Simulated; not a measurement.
The system is Al2O3.

```
CELL_PARAMETERS angstrom
2.88432 0.00000 0.00000
-1.44216 2.49790 0.00000
0.00000 0.00000 9.33675
ATOMIC_POSITIONS crystal
Al 0.00000 0.00000 0.85001
Al 0.00000 0.00000 0.14999
O 0.33333 0.66667 0.77768
O 0.66667 0.33333 0.00000
O 0.33333 0.66667 0.22232
```

Measurements of this composition are mostly on another form, of space group No. 167.

* Program: an electronic-structure code
* Task: relaxation of cell and atoms
* Functional: PBEsol
* Dispersion: D3(BJ)
* Potentials or basis: built-in PAW
* Cutoff: 420 eV (not typed: the program's choice for these potentials)
* k mesh: 11 × 11 × 3
* Occupations: fermi-dirac, width 0.05 eV
* Spin: no spin polarisation

At the start: volume 13.45 Å³/atom.

How do energy, volume and symmetry change on relaxing?

It ends after 17 steps and the volume is 10.11 Å³/atom (-24.9 %); space group P-6m2 (No. 187, to 0.05 Å).

Step by step:
```
step  energy change (eV)  largest force (eV/Å)  volume (Å³)
   1              0.0000                0.1396        67.27
   2             -0.0346                0.1560        65.10
   3             -0.0674                0.0818        61.21
   4             -0.0906                0.1139        58.05
   5             -0.1260                0.1257        54.98
   6             -0.1625                0.0915        52.04
   7             -0.1695                0.0266        50.93
   8             -0.1660                0.0281        51.74
   9             -0.1680                0.0235        51.41
  10             -0.1682                0.0024        51.37
  11             -0.1529                0.0020        51.37
  12             -0.1590                0.0032        50.34
  13             -0.1583                0.0101        50.58
  14             -0.1579                0.0014        50.68
  15             -0.1549                0.0017        50.68
  16             -0.1556                0.0001        50.55
  17             -0.1549                0.0002        50.55
```

Final structure:
```xyz
5
Lattice="2.8489 0.0000 0.0000 -1.4244 2.4672 0.0000 0.0000 0.0000 7.1915" Properties=species:S:1:pos:R:3 pbc="T T T"
Al    0.0000    0.0000    5.8108
Al    0.0000    0.0000    1.3807
O     0.0000    1.6448    5.1299
O     1.4244    0.8224    0.0000
O     0.0000    1.6448    2.0617
```

Caveat: the volume moved by over 15 %; the plane-wave basis is chosen anew once the cell has moved, so the energies of steps on either side of that aren't comparable; the pressure holds a Pulay correction of +0.8 GPa for the finite cutoff; the PAW data sets come from PBE, with cores solved anew for the run's functional, which leaves a small shift of forces and pressure.

Time and hardware: a run of the PBEsol+D3(BJ) cell relaxation behind this (5 atoms in its input) needed 48 s on one thread of Intel Xeon at 2.3 GHz, with a peak memory of 0.38 GiB. Command: `dft run input.yaml --threads 1 --pin off --max-ram 3584MiB --backend cpu --events-out ev --progress --plain --runs-dir out`. The host was shared, so the time is rough. The program was a development build.
